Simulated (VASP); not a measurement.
The system is InTe.

```
Te In
1.0
     0.00000    3.08000    3.08000
     3.08000    0.00000    3.08000
     3.08000    3.08000    0.00000
Te In
1 1
Direct
  0.50000 0.50000 0.50000
  0.00000 0.00000 0.00000
```

Program: VASP 6.6.1. Alike in all runs: cell as given.

Problem. Order these runs on this cell by their pressure, lowest first.
A. level BLYP; potentials or basis VASP PAW PBE potentials, release 64 (Te, In_d); spin off; k mesh 8 × 8 × 8; cutoff (eV) 520; smearing fermi-dirac 0.05 eV
B. level PBE; potentials or basis VASP PAW PBE potentials, release 64 (Te, In_d); spin off; k mesh 8 × 8 × 8; cutoff (eV) 520; smearing gaussian 0.011 eV
C. level PBEsol+D3; potentials or basis VASP PAW PBE potentials, release 64 (Te_GW, In_d_GW); spin SOC, no magnetisation; k mesh 6 × 6 × 6; cutoff (eV) 550; smearing fermi-dirac 0.1 eV

Solution. C (-0.8 GPa), B (3.0 GPa), A (7.1 GPa).

Caveats: the PAW data sets were made with another functional, which shifts forces and pressure a little (some runs).

Time and hardware: 3 timed runs behind this (inputs of 2 atoms) took 33 s to 1.7 min of wall time each, on one MPI rank of Intel Xeon Platinum 8259CL (Skylake/Cascade Lake) or Intel Xeon Platinum 8488C (Sapphire Rapids). The hosts were shared with other jobs.
